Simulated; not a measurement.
Crystal: B2W.

```xyz
3
Lattice="3.0200 0.0000 0.0000 -1.5100 2.6154 0.0000 0.0000 0.0000 3.0500" Properties=species:S:1:pos:R:3 pbc="T T T"
W     0.0000    0.0000    0.0000
B     1.5100    0.8718    1.5250
B     0.0000    1.7436    1.5250
```

```yaml
Program: an electronic-structure code
Task: relaxation of cell and atoms
Functional: HSE06
Potentials_or_basis: built-in PAW
Cutoff: "420 eV (not typed: the program's choice for these potentials)"
k_mesh: 6 × 6 × 6
Occupations: fermi-dirac, width 0.05 eV
Spin: no spin polarisation
```

At the start: volume 8.03 Å³/atom.

How do energy, volume and symmetry change on relaxing?

It ends after 10 steps and the volume is 8.69 Å³/atom (+8.2 %); space group P6/mmm (No. 191, to 0.05 Å).

Step by step:
| step | energy change (eV) | largest force (eV/Å) | volume (Å³) |
| --- | --- | --- | --- |
| 1 | 0.0000 | 0.0000 | 24.09 |
| 2 | -0.2004 | 0.0000 | 25.84 |
| 3 | -0.2101 | 0.0000 | 25.98 |
| 4 | -0.2253 | 0.0000 | 25.98 |
| 5 | -0.2349 | 0.0000 | 26.03 |
| 6 | -0.2381 | 0.0000 | 26.05 |
| 7 | -0.2382 | 0.0000 | 26.05 |
| 8 | -0.2434 | 0.0000 | 26.05 |
| 9 | -0.2434 | 0.0000 | 26.07 |
| 10 | -0.2435 | 0.0000 | 26.07 |

Final structure:
```
CELL_PARAMETERS angstrom
2.99409 0.00000 0.00000
-1.49705 2.59296 0.00000
0.00000 0.00000 3.35753
ATOMIC_POSITIONS crystal
W 0.00000 0.00000 0.00000
B 0.66667 0.33333 0.50000
B 0.33333 0.66667 0.50000
```

Caveat: the k mesh is coarse (spacing up to 0.40 Å⁻¹), so the values aren't converged, least of all with exact exchange; the plane-wave basis is chosen anew once the cell has moved, so the energies of steps on either side of that aren't comparable; the PAW data sets come from PBE, with cores solved anew for the run's functional, which leaves a small shift of forces and pressure.

Run time: the HSE06 cell relaxation behind this (3 atoms in its input) took 2.1 min (wall time) on one NVIDIA H100 GPU, with 2 threads of AMD EPYC 7R13 (Zen 3). The host was shared with other jobs. The program was a development build.
